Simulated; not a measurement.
## SrAl2Ge2 under changes of volume

One of the cells (23.131 Å³/atom); the others are scaled copies at fixed shape and fractional positions:

```xyz
5
Lattice="4.2280 0.0000 0.0000 -2.1140 3.6615 0.0000 0.0000 0.0000 7.4707" Properties=species:S:1:pos:R:3 pbc="T T T"
Sr    0.0000    0.0000    0.0000
Ge    0.0000    2.4410    2.0473
Ge    2.1140    1.2205    5.4234
Al    0.0000    2.4410    4.6609
Al    2.1140    1.2205    2.8099
```

The cell comes from a database or a generator and needn't be the stable form of this composition.

```yaml
Program: an electronic-structure code
Functional: PBE
Potentials_or_basis: built-in PAW
Cutoff: "420 eV (not typed: the program's choice for these potentials)"
k_mesh: 7 × 7 × 4
Occupations: fermi-dirac, width 0.05 eV
Spin: no spin polarisation
```

```csv
volume (Å³/atom),energy over the lowest point (meV/atom),pressure (GPa),largest force (eV/Å)
21.743,30.60,5.7,0.412
22.205,16.65,4.0,0.327
22.668,?,?,?
23.131,1.78,1.2,0.176
23.593,0.00,0.1,0.109
24.056,1.32,-0.9,0.046
24.518,5.34,-1.9,0.011
```

Problem. What does the run at 22.668 Å³/atom give?

Solution. Energy over the lowest point 7.19 meV/atom; pressure 2.5 GPa; largest force 0.248 eV/Å.

Worked out: A Birch-Murnaghan fit of order 3 (a polynomial in V^(-2/3)) to the other rows has its minimum at 23.62 Å³/atom with B0 = V·E''(V) = 55 GPa and B' = 5.5 at fixed shape and positions, which overstates the stiffness. It gives 7.20 meV/atom at 22.668 Å³/atom, against the run's 7.19, and -dE/dV = 2.5 GPa, against 2.5.

Energies are extrapolated to zero smearing.

Time and hardware: 7 timed runs behind this (PBE single point; inputs of 5 atoms) took 2.4 to 3.7 s of wall time each (median 2.8 s), on 2 threads of Arm Neoverse V2. Launch command: `dft run input.yaml --threads 2 --pin off --max-ram 5120MiB --backend cpu --events-out ev --progress --plain --runs-dir out`. The hosts were shared, and the program was a development build.
